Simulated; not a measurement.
## Carriers in ZnS (P6_3mc)

```yaml
crystal:
  lattice:
    - [3.73823, 0.00000, 0.00000]
    - [-1.86912, 3.23740, 0.00000]
    - [0.00000, 0.00000, 6.14300]
  atoms:
    - { symbol: Zn, position: [0.33333, 0.66667, 0.00559] }
    - { symbol: Zn, position: [0.66667, 0.33333, 0.50559] }
    - { symbol: S, position: [0.33333, 0.66667, 0.37941] }
    - { symbol: S, position: [0.66667, 0.33333, 0.87941] }
```

Unless marked otherwise, the numbers come from LDA, all-electron LAPW, scalar-relativistic. k mesh 6×6×4, fixed occupations, basis error target 1 meV/atom. The cell was relaxed by PAW under this functional, which moved its volume by -5 % from the database entry's.

Extrema are searched on a 10×10×6 mesh and refined by Newton steps; masses come from band slopes 0.005 Å⁻¹ away, 1/m* = (1/ħ²) d²E/dk², negative for holes (the finite step makes the lightest masses up to about 3 % heavy). k is in units of the reciprocal vectors.

Where are the band edges, and is the gap direct?

The valence maximum lies at Gamma (0.000, 0.000, 0.000) and the conduction minimum at Gamma (0.000, 0.000, 0.000), so the Kohn-Sham gap of 2.192 eV is direct.

What are the electron masses at the edge?

The principal masses are 0.155, 0.18, 0.18 mₑ. One valley has a density-of-states mass (m₁m₂m₃)^(1/3) = 0.171; the direction-averaged conductivity mass 3/Σ(1/mᵢ) is 0.171 mₑ.

Several bands lie at or near the hole edge, or its surface isn't an ellipsoid. What are the masses by direction?

```tsv
direction	branch from the edge	its level at the point (eV from the edge)	m*/mₑ
x	1	0.000	-1.5
x	2	0.000	-0.169
x	3	-0.104	-1.32
y	1	0.000	-1.5
y	2	0.000	-0.169
y	3	-0.104	-1.32
z	1	0.000	-1.47
z	2	0.000	-1.47
z	3	-0.104	-0.14
x+y	1	0.000	-1.5
x+y	2	0.000	-0.169
x+y	3	-0.104	-1.32
x+z	1	0.000	-1.48
x+z	2	0.000	-0.304
x+z	3	-0.104	-0.252
y+z	1	0.000	-1.48
y+z	2	0.000	-0.304
y+z	3	-0.104	-0.252
x+y+z	1	0.000	-1.49
x+y+z	2	0.000	-0.241
x+y+z	3	-0.104	-0.345
```

Along the Cartesian direction y+z the conduction slope is 0.229 eV·Å one step out. What is it four steps out, and what does that say?

0.9085 eV·Å, 3.967 times the first; a parabola would give 4, so the band is nearly parabolic here.

What electronic dielectric constant and refractive index follow from the same bands (independent particles)?

ε∞ = (6.53, 6.53, 6.65), so n ≈ √ε∞ = 2.56 (mean over directions) well under the gap and the normal reflectivity is ((n − 1)/(n + 1))² = 0.192. With the conductivity mass, a hydrogenic donor screened by ε∞ alone would bind by 13.6 eV × m*/ε∞² = 54 meV; static screening by the ions makes it shallower. Local fields, left out here, lower ε∞ by several per cent.

What gap does PAW give in the same cell?

2.191 eV, -1 meV from the LAPW value.

Cells strained by ±0.5 % (all lengths, zz alone, equal engineering shears γ in yz, zx, xy; ions relaxed) give deformation potentials. How do the edge levels move, in eV per unit strain against the centre of the top valence set?

```csv
point,k,side,bands,level (eV),d/dlnV,d/dε_zz,d/dγ,split/ε_zz,split/γ
Gamma,0.00 0.00 0.00,valence,2,0.000,0.00,0.00,0.00*,0.00,4.40
Gamma,0.00 0.00 0.00,conduction,1,2.192,-4.65,-7.88,-0.03*,–,–
A,0.00 0.00 -0.50,conduction,2,3.499,-2.69,0.83,-0.03,0.00,0.09
M,-0.50 0.00 0.00,valence,1,-0.979,1.53,1.08,3.88,–,–
M,-0.50 0.00 0.00,conduction,1,3.404,1.17,4.80,7.02,–,–
M,-0.50 0.50 0.00,valence,1,-0.979,1.53,1.08,-3.93,–,–
M,-0.50 0.50 0.00,conduction,1,3.404,1.17,4.80,-7.08,–,–
M,0.00 -0.50 0.00,valence,1,-0.979,1.53,1.08,-0.03,–,–
M,0.00 -0.50 0.00,conduction,1,3.404,1.17,4.80,-0.03,–,–
L,-0.50 0.00 -0.50,conduction,2,3.321,0.09,-4.16,2.10,0.00,7.58
L,-0.50 0.50 -0.50,conduction,2,3.321,0.09,-4.16,-2.16,0.00,2.03
L,0.00 -0.50 -0.50,conduction,2,3.321,0.09,-4.16,-0.03,0.00,5.55
```

Sets with another level within 0.15 eV are left out, since it mixes in under strain; the reference set stays in any case. Entries marked * vanish by symmetry to first order; what they show is the residue of the finite step. These cells use a basis error target of 0.5 meV/atom.

Keep in mind: semilocal gaps are low, and what follows the gap (onsets, screening, light masses) shifts with it; without spin-orbit coupling, bands that meet at the valence top are not the light and heavy holes of experiment; wurtzite ZnS is metastable at ambient conditions; the frozen-core PAW files of the compared runs were fitted under PBE, their cores solved anew for this functional.

Run times: 10 timed runs behind this (inputs of 4 atoms) needed 6.1 s to 6.5 min of wall time each (median 94 s), on one thread of Intel Xeon Platinum 8259CL (Skylake/Cascade Lake). For example: LDA band structure, 1.9 min. Launch command: `dft run input.yaml --threads 1 --pin off --max-ram 3072MiB --backend cpu --events-out ev --progress --plain --runs-dir out`. The hosts were shared with other jobs. The program was a development build.
